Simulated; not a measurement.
# Relaxing CsAu

Method: DFT LDA, scalar-relativistic, plane waves, PAW. (420 eV cutoff, 8×8×8 k-mesh, Gaussian smearing of 0.02 eV, no spin polarisation)

What was changed: uniaxial strain along a, with b, c and atoms relaxed: +3.0 %.

Spin–orbit coupling is left out, which can shift energies with elements as heavy as these.

Command:

```bash
dft run input.yaml --threads 1 --pin off --max-ram 2560MiB --backend cpu --events-out ev --progress --plain --runs-dir out
```

Input:

```yaml
crystal:
  lattice:
    - [4.1685895367, 0.0, 0.0]
    - [0.0, 4.0168205002, 0.0]
    - [0.0, 0.0, 4.0168205002]
  atoms:
    - { symbol: Cs, position: [0.5, 0.5, 0.5] }
    - { symbol: Au, position: [0.0, 0.0, 0.0] }
basis:
  ecutwfc: 420
kpoints:
  mp_grid: { grid: [8, 8, 8] }
hamiltonian:
  xc: lda
scf:
  occupations: { method: gaussian, width: 0.02 }
output:
  forces: true
  stress: true
  eigenvalues: true
relax:
  adjacent_minimum: "off"
  f_tol: 0.008
  max_steps: 40
  cell: { stress_tol: 0.015, fix: [a, angles] }
```

F is the free energy. Steps run on the plane waves of an earlier cell, but the last one, and at times one on the way, on a freshly chosen basis, so a repeated geometry can differ a little in energy. The held parts of the cell keep their stress, so P needn't end at zero.

Steps:

```
step F − F(1) (eV) largest force component (eV/Å) V (Å³/atom) P (GPa)
   1         0.0000                           0.000       33.630    -0.34
   2        -0.0003                           0.000       33.487    -0.26
   3        -0.0005                           0.000       33.269    -0.13
   4        -0.0005                           0.000       33.269    -0.13
```

Relaxed structure:

```xyz
2
Lattice="4.1686 0.0000 0.0000 0.0000 3.9952 0.0000 0.0000 0.0000 3.9952" Properties=species:S:1:pos:R:3 pbc="T T T"
Cs    2.0843    1.9976    1.9976
Au    0.0000    0.0000    0.0000
```

The structure is tetragonal, space group P4/mmm (No. 123). The conventional cell has a = 3.995 Å, b = 3.995 Å, c = 4.169 Å, α = 90.00°, β = 90.00°, γ = 90.00°. Around Cs (site symmetry 4/mmm) lie 8 Au at 3.51 Å and 4 Cs at 4.00 Å. Around Au (site symmetry 4/mmm) lie 8 Cs at 3.51 Å and 4 Au at 4.00 Å.

The run converged. The run took 9.9 s on 1 thread of Intel(R) Xeon(R) 6975P-C (Granite Rapids) (shared host), peak memory 0.42 GiB.